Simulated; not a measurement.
**InGaAs2: how the energy converges with the cutoff**

InGaAs2, P1, a = 7.408 Å, b = 7.444 Å, c = 7.357 Å, α, β, γ = 33.2°, 33.0°, 33.4°. The program: PBE, PAW, cutoff varied, Γ-centred 8×8×8 mesh on 4 atoms, Gaussian smearing 0.10 eV; no spin polarisation. Single points at one geometry with displaced atoms, the cutoff alone changed; ΔE is the energy at zero smearing over the run at 600 eV. The runs up to 350 eV lie under the cutoff recommended for these PAW datasets.

```
cutoff (eV)  ΔE (meV/atom)
        200        6453.25
        250         893.57
        300          81.00
        350           5.35
        420              ?
```

Task: Assume ΔE falls exponentially with the cutoff, fit y = ln ΔE against x, the cutoff in eV, to the other rows, and predict the missing value.

Result: y = 8.772, 6.795, 4.394, 1.677. Means x = 275.0, y = 5.4095; Σ(Δx)² = 12500, ΣΔxΔy = -592.1; the slope is their ratio. y = 18.44 − 0.04737 x, a factor of ten per 49 eV. At 420 eV this gives ΔE = 0.23 meV/atom. The run gave 1.20, a ratio of 0.19. Between neighbouring rows the decay runs from a factor of ten per 42 eV to one per 108 eV, so one exponential is only a rough guide. The fast fall gives way to a slow tail, so a fit to low cutoffs promises convergence too early.

Cost: 6 runs of about 9.3 core-minutes in all, on Arm Neoverse V1 (shared hosts).